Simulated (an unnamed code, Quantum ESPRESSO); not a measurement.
## SiC (Moissanite 3C): Raman and infrared activity

Aim: Raman and infrared lines of SiC (Moissanite 3C).

Main program and level: Quantum ESPRESSO 8.0 development, patched; DFT LDA, scalar-relativistic, plane waves, PseudoDojo norm-conserving pseudopotentials.

**Measured values to reproduce.**

For SiC, 3C polytype (zincblende) (single crystals from silicon oxide and carbon black reaction at 2800 K, annealed in air), “On melting of silicon carbide under pressure” (2012, arxiv:1210.3244) quotes earlier work: lattice constant a (a of cubic 3C-SiC starting crystals) 4.357 Å [Starting-material characterisation; no method, uncertainty or temperature given].

For SiC, 3C (beta, cubic zinc blende) (literature average; scatter up to 0.2), “Infrared properties of SiC particles” (1999, arxiv:astro-ph/9903031) quotes earlier work: ε∞ (high-frequency dielectric constant) 6.49 [average of published experimental values; polytype label garbled in the row, 3C inferred …].

For SiC, zincblende 3C (polycrystalline, some 6H present) (un-implanted polycrystalline wafer, mainly 3C with some 6H), “The effects of helium, strontium, and silver triple ions implanted into SiC” (2023, pmc:10585298) gives, by Raman spectroscopy, 532 nm: Raman mode (TO, upper component of the split transverse peak) about 794.3 cm⁻¹ [polycrystalline mixed 3C/6H wafer; TO peak is split, unlike ideal 3C].

For SiC, 3C (zinc blende) (high-purity CVD 3C-SiC wafer, 292 K), “Optical properties of silicon carbide for astrophysical applications I. New laboratory infrared reflectance spectra and optical constants” (2008, arxiv:0803.1210) gives, by FTIR reflectance, classical dispersion analysis: infrared mode (TO at Gamma) about 797.5 cm⁻¹ [TO position from reflectance band and dispersion fit; imperfect surface polish].

**1. Set-up**

Symmetry: F-43m, No. 216, cubic system. Conventional cell: a = 4.358 Å, b = 4.358 Å, c = 4.358 Å, α = 90.00°, β = 90.00°, γ = 90.00°. Nearest to Si lie 4 C at 1.89 Å. C has 4 Si at 1.89 Å nearest. Farther neighbours are not listed.

**2. A probe with smearing**

A cheap run with smearing and empty bands tells whether the crystal has a gap, which decides between fixed occupations and smearing later on.

Input file probe.in:

```
 &control
    calculation='scf',
    prefix='x',
    outdir='./tmp',
    pseudo_dir='./pseudo',
    tprnfor=.true.,
    tstress=.true.,
    verbosity='high',
 /
 &system
    ibrav=0,
    nat=2,
    ntyp=2,
    ecutwfc=82.0,
    occupations='smearing',
    smearing='gaussian',
    degauss=0.01,
 /
 &electrons
    conv_thr=1.0d-07,
    mixing_beta=0.7,
    electron_maxstep=100,
 /
ATOMIC_SPECIES
 Si     28.0850  Si.upf
 C      12.0110  C.upf
CELL_PARAMETERS angstrom
    -2.179000000    0.000000000    2.179000000
     0.000000000    2.179000000    2.179000000
    -2.179000000    2.179000000    0.000000000
ATOMIC_POSITIONS crystal
 Si     0.000000000   0.000000000   0.000000000
 C      0.250000000   0.250000000   0.250000000
K_POINTS automatic
 8 8 8 0 0 0
```

Run with:

```sh
$ OMP_NUM_THREADS=1 mpirun -n 4 pw.x -nk 4 -in probe.in > probe.out
```

Output:

```text
[banners, grids, parts of the stress and lines that vanish by symmetry left out]
Program PWSCF v.8.0dev
     Message from routine setup:
     using ibrav=0 with symmetry is DISCOURAGED, use correct ibrav instead
[...]
kinetic-energy cutoff     =      82.0000  Ry
     charge density cutoff     =     328.0000  Ry
     scf convergence threshold =      1.0E-07
[...]
Exchange-correlation= SLA-PW-NOGX-NOGC
                           (   1   4   0   0   0   0   0)
[...]
24 Sym. Ops. (no inversion) found
[...]
(     0          1          0      )
                  (     0          0          1      )
[...]
(  0.0000000  1.0000000  0.0000000 )
                  ( -0.0000000 -0.0000000  1.0000000 )
[...]
(     1          0         -1      )
                  (     0          0         -1      )
[...]
(  0.0000000  1.0000000  0.0000000 )
[...]
(    -1          0          1      )
                  (    -1          0          0      )
[...]
( -0.0000000 -0.0000000  1.0000000 )
                  (  0.0000000 -1.0000000 -0.0000000 )
[...]
number of k points=    29  Gaussian smearing, width (Ry)=  0.0100
[...]
End of self-consistent calculation
[...]
the Fermi energy is     9.9920 ev
!    total energy              =     -20.63318244 Ry
[...]
convergence has been achieved in   8 iterations
[...]
atom    1 type  1   force =    -0.00000000   -0.00000000    0.00000000
     atom    2 type  2   force =     0.00000000    0.00000000   -0.00000000
[...]
Total force =     0.000000     Total SCF correction =     0.000000
[...]
total   stress  (Ry/bohr**3)                   (kbar)     P=      -49.53
[...]
XML data file, charge density, pseudopotentials, collected wavefunctions

   JOB DONE.
```

Elapsed: 4.4 s, on 4 MPI ranks of Arm Neoverse N1, shared host; 17 s of CPU time.

Read from the output:

```
volume per atom   : 10.35 Å³
pressure          : -4.953 GPa
gap on the k-mesh : 1.328 eV
```

A gap of 1.3 eV opens on this mesh, so the crystal is taken as an insulator; the start stands at -5.0 GPa.

**3. Relaxation**

Frequencies change by per cents with a per cent of volume, so the structure is first brought to rest at this level of theory.

Input file relax.in:

```
 &control
    calculation='vc-relax',
    prefix='x',
    outdir='./tmp',
    pseudo_dir='./pseudo',
    tprnfor=.true.,
    tstress=.true.,
    forc_conv_thr=2.0d-05,
    etot_conv_thr=1.0d-07,
    nstep=40,
 /
 &system
    ibrav=0,
    nat=2,
    ntyp=2,
    ecutwfc=82.0,
    occupations='fixed',
    nbnd=6,
 /
 &electrons
    conv_thr=1.0d-11,
    mixing_beta=0.7,
    electron_maxstep=100,
 /
 &ions
 /
 &cell
    press_conv_thr=0.2,
 /
ATOMIC_SPECIES
 Si     28.0850  Si.upf
 C      12.0110  C.upf
CELL_PARAMETERS angstrom
    -2.179000000    0.000000000    2.179000000
     0.000000000    2.179000000    2.179000000
    -2.179000000    2.179000000    0.000000000
ATOMIC_POSITIONS crystal
 Si     0.000000000   0.000000000   0.000000000
 C      0.250000000   0.250000000   0.250000000
K_POINTS automatic
 12 12 12 0 0 0
```

Run with:

```sh
$ OMP_NUM_THREADS=1 mpirun -n 4 pw.x -nk 4 -in relax.in > relax.out
```

Output:

```text
[banners, grids, parts of the stress and lines that vanish by symmetry left out]
[banner, memory and clock lines left out]
Program PWSCF v.8.0dev

[...]
kinetic-energy cutoff     =      82.0000  Ry
     charge density cutoff     =     328.0000  Ry
     scf convergence threshold =      1.0E-11
[...]
energy convergence thresh.=      1.0E-07
     force convergence thresh. =      2.0E-05
     press convergence thresh. =      2.0E-01
     Exchange-correlation= SLA-PW-NOGX-NOGC
                           (   1   4   0   0   0   0   0)
[...]
24 Sym. Ops. (no inversion) found
[...]
number of k points=    72
[...]
End of self-consistent calculation
[...]
highest occupied, lowest unoccupied level (ev):     9.2522   10.5812
!    total energy              =     -20.63327135 Ry
[...]
convergence has been achieved in  17 iterations
[...]
atom    1 type  1   force =    -0.00000000   -0.00000000    0.00000000
     atom    2 type  2   force =    -0.00000000    0.00000000   -0.00000000
     Total force =     0.000000     Total SCF correction =     0.000000
[...]
total   stress  (Ry/bohr**3)                   (kbar)     P=      -49.65
[...]
number of bfgs steps    =   0
[...]
CELL_PARAMETERS (angstrom)
[...]
ATOMIC_POSITIONS (crystal)
Si               0.0000000000        0.0000000000       -0.0000000000
C                0.2500000000        0.2500000000        0.2500000000
[...]
New effective cutoffs (rho, wfc):  333.32   83.39
[...]
End of self-consistent calculation
[...]
highest occupied, lowest unoccupied level (ev):     9.5730   10.8813
!    total energy              =     -20.63379970 Ry
[...]
convergence has been achieved in  10 iterations
[...]
atom    1 type  1   force =    -0.00000000   -0.00000000    0.00000000
     atom    2 type  2   force =    -0.00000000    0.00000000    0.00000000
     Total force =     0.000000     Total SCF correction =     0.000000
[...]
total   stress  (Ry/bohr**3)                   (kbar)     P=        6.45
[...]
number of bfgs steps    =   1
[...]
CELL_PARAMETERS (angstrom)
[...]
ATOMIC_POSITIONS (crystal)
Si               0.0000000000        0.0000000000       -0.0000000000
C                0.2500000000        0.2500000000        0.2500000000
[...]
New effective cutoffs (rho, wfc):  332.67   83.23
[...]
End of self-consistent calculation
[...]
highest occupied, lowest unoccupied level (ev):     9.5362   10.8469
!    total energy              =     -20.63380804 Ry
[...]
convergence has been achieved in  12 iterations
[...]
atom    1 type  1   force =    -0.00000000    0.00000000   -0.00000000
     atom    2 type  2   force =     0.00000000    0.00000000    0.00000000
     Total force =     0.000000     Total SCF correction =     0.000000
[...]
total   stress  (Ry/bohr**3)                   (kbar)     P=       -0.21
[...]
number of bfgs steps    =   2
[...]
small trust_radius: resetting bfgs history
[...]
CELL_PARAMETERS (angstrom)
[...]
ATOMIC_POSITIONS (crystal)
Si              -0.0000000000        0.0000000000        0.0000000000
C                0.2500000000        0.2500000000        0.2500000000
[...]
New effective cutoffs (rho, wfc):  332.70   83.24
[...]
End of self-consistent calculation
[...]
highest occupied, lowest unoccupied level (ev):     9.5375   10.8482
!    total energy              =     -20.63380805 Ry
[...]
convergence has been achieved in   7 iterations
[...]
atom    1 type  1   force =     0.00000000    0.00000000    0.00000000
     atom    2 type  2   force =     0.00000000    0.00000000    0.00000000
     Total force =     0.000000     Total SCF correction =     0.000000
[...]
total   stress  (Ry/bohr**3)                   (kbar)     P=        0.03
[...]
bfgs converged in   4 scf cycles and   3 bfgs steps
[...]
End of BFGS Geometry Optimization
     Final enthalpy           =     -20.6338080513 Ry
     File ./tmp/x.bfgs deleted, as requested
[...]
CELL_PARAMETERS (angstrom)
[...]
ATOMIC_POSITIONS (crystal)
Si              -0.0000000000        0.0000000000        0.0000000000
C                0.2500000000        0.2500000000        0.2500000000
[...]
Final scf calculation at the relaxed structure.
[...]
kinetic-energy cutoff     =      82.0000  Ry
     charge density cutoff     =     328.0000  Ry
     scf convergence threshold =      1.0E-13
[...]
press convergence thresh. =      2.0E-01
     Exchange-correlation= SLA-PW-NOGX-NOGC
                           (   1   4   0   0   0   0   0)
[...]
24 Sym. Ops. (no inversion) found
[...]
number of k points=    72
[...]
End of self-consistent calculation
[...]
highest occupied, lowest unoccupied level (ev):     9.5377   10.8482
!    total energy              =     -20.63379392 Ry
[...]
convergence has been achieved in  18 iterations
[...]
atom    1 type  1   force =     0.00000000    0.00000000    0.00000000
     atom    2 type  2   force =    -0.00000000   -0.00000000    0.00000000
     Total force =     0.000000     Total SCF correction =     0.000000
[...]
total   stress  (Ry/bohr**3)                   (kbar)     P=       -0.16
[...]
XML data file, charge density, pseudopotentials, collected wavefunctions
```

It took 44 s on 4 MPI ranks; 2.9 min of CPU time.

The steps of the relaxation:

| step | energy less that of the first step (eV) | largest force (eV/Å) | pressure (GPa) | volume (Å³) |
| --- | --- | --- | --- | --- |
| 1 | 0.0000 | 0.0000 | -4.96 | 20.69 |
| 2 | -0.0072 | 0.0000 | 0.65 | 20.17 |
| 3 | -0.0073 | 0.0000 | -0.02 | 20.23 |
| 4 | -0.0073 | 0.0000 | 0.00 | 20.23 |
| 5 | -0.0071 | 0.0000 | -0.02 | 20.23 |

| conventional cell, symmetrised | before | after | change |
| --- | --- | --- | --- |
| a (Å) | 4.358 | 4.325 | -0.8 % |
| b (Å) | 4.358 | 4.325 | -0.8 % |
| c (Å) | 4.358 | 4.325 | -0.8 % |
| volume (Å³/atom) | 10.35 | 10.11 | -2.2 % |

The relaxed structure:

```cif
data_structure
_symmetry_space_group_name_H-M 'P 1'
_symmetry_Int_Tables_number 1
_cell_length_a 3.0584
_cell_length_b 3.0584
_cell_length_c 3.0584
_cell_angle_alpha 60.000
_cell_angle_beta 60.000
_cell_angle_gamma 60.000
_cell_volume 20.23
loop_
_atom_site_label
_atom_site_type_symbol
_atom_site_fract_x
_atom_site_fract_y
_atom_site_fract_z
_atom_site_occupancy
Si1 Si 0.00000 0.00000 0.00000 1
C2 C 0.25000 0.25000 0.25000 1
```

The last row of the table of steps is pw.x's closing run on a basis chosen anew for the final cell, so its energy can jump.

Numbers from this step:

- volume per atom: 10.11 Å³
- pressure: -0.016 GPa
- gap on the k-mesh: 1.311 eV

The volume changes by -2.2 % from the cell with which this run began.

**4. Self-consistent run for the response**

Perturbation theory inherits every error of the wavefunctions, so the threshold is set near the limit of the arithmetic. With a gap, occupations are fixed, which also allows the response to an electric field.

Input file scf.in:

```
 &control
    calculation='scf',
    prefix='x',
    outdir='./tmp',
    pseudo_dir='./pseudo',
    tprnfor=.true.,
    tstress=.true.,
 /
 &system
    ibrav=0,
    nat=2,
    ntyp=2,
    ecutwfc=82.0,
    occupations='fixed',
    nbnd=6,
 /
 &electrons
    conv_thr=1.0d-12,
    mixing_beta=0.7,
    electron_maxstep=100,
 /
ATOMIC_SPECIES
 Si     28.0850  Si.upf
 C      12.0110  C.upf
CELL_PARAMETERS angstrom
    -2.162620712    0.000000000    2.162620712
     0.000000000    2.162620712    2.162620712
    -2.162620712    2.162620712    0.000000000
ATOMIC_POSITIONS crystal
 Si     0.000000000   0.000000000   0.000000000
 C      0.250000000   0.250000000   0.250000000
K_POINTS automatic
 12 12 12 0 0 0
```

Run with:

```sh
$ OMP_NUM_THREADS=1 mpirun -n 4 pw.x -nk 4 -in scf.in > scf.out
```

Output:

```text
[banners, grids, parts of the stress and lines that vanish by symmetry left out]
[banner, memory and clock lines left out]
Program PWSCF v.8.0dev

[...]
kinetic-energy cutoff     =      82.0000  Ry
     charge density cutoff     =     328.0000  Ry
     scf convergence threshold =      1.0E-12
[...]
Exchange-correlation= SLA-PW-NOGX-NOGC
                           (   1   4   0   0   0   0   0)
[...]
24 Sym. Ops. (no inversion) found
[...]
number of k points=    72
[...]
c_bands:  1 eigenvalues not converged
[...]
End of self-consistent calculation
[...]
highest occupied, lowest unoccupied level (ev):     9.5377   10.8482
!    total energy              =     -20.63379392 Ry
[...]
convergence has been achieved in  13 iterations
[...]
atom    1 type  1   force =    -0.00000000   -0.00000000   -0.00000000
     atom    2 type  2   force =    -0.00000000   -0.00000000    0.00000000
     Total force =     0.000000     Total SCF correction =     0.000000
[...]
total   stress  (Ry/bohr**3)                   (kbar)     P=       -0.16
[...]
XML data file, charge density, pseudopotentials, collected wavefunctions
```

The job ended after 11 s (4 MPI ranks).

The cell stands at -0.016 GPa, close enough for phonons.

[end of part 1 of 3]

[Host names and launcher messages were left out of these logs when they were recorded.]

[Logs are printed without paths, hosts, clocks, repeated set-up lines and the standing remarks that a program may print on its own settings, such as how far it seeks lower states.]

[Hosts, paths, dates, database ids (printed as entryN), source tags and the programs' standing remarks are cut or masked in the printed files.]
